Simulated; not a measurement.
## MoW under changes of volume

One of the cells (15.831 Å³/atom); the others are scaled copies at fixed shape and fractional positions:

```
CELL_PARAMETERS angstrom
1.57928 -2.23430 0.00000
1.57928 2.23430 0.00000
0.00000 0.00000 4.48659
ATOMIC_POSITIONS crystal
W 0.50000 0.50000 0.50000
Mo 0.00000 0.00000 0.00000
```

The cell comes from a database or a generator and needn't be the stable form of this composition.

| Property | Result |
| --- | --- |
| Program | unnamed code |
| Functional | PBE |
| Potentials or basis | built-in PAW |
| Cutoff | 420 eV (not typed: the program's choice for these potentials) |
| k mesh | 10 × 10 × 6 |
| Occupations | fermi-dirac, width 0.05 eV |
| Spin | no spin polarisation |

```tsv
volume (Å³/atom)	energy over the lowest point (meV/atom)	pressure (GPa)
14.881	73.01	23.1
15.198	34.96	15.6
15.515	11.07	8.8
15.831	0.00	2.6
16.148	?	?
16.465	11.37	-7.9
16.781	31.62	-12.4
```

What does the run at 16.148 Å³/atom give?

Energy over the lowest point 0.49 meV/atom; pressure -2.9 GPa.

Worked out: A Birch-Murnaghan fit of order 3 (a polynomial in V^(-2/3)) to the other rows has its minimum at 15.97 Å³/atom with B0 = V·E''(V) = 281 GPa and B' = 4.1 at fixed shape and positions, which overstates the stiffness. It gives 0.46 meV/atom at 16.148 Å³/atom, against the run's 0.49, and -dE/dV = -3.0 GPa, against -2.9.

Energies are extrapolated to zero smearing.

Run times: 7 timed runs behind this (PBE single point; inputs of 2 atoms) took 1.8 to 2.8 s of wall time each (median 1.9 s), on 2 threads of Arm Neoverse V1. Launch command: `dft run input.yaml --threads 2 --pin off --max-ram 5120MiB --backend cpu --events-out ev --progress --plain --runs-dir out`. The hosts were shared with other jobs. The program was a development build.
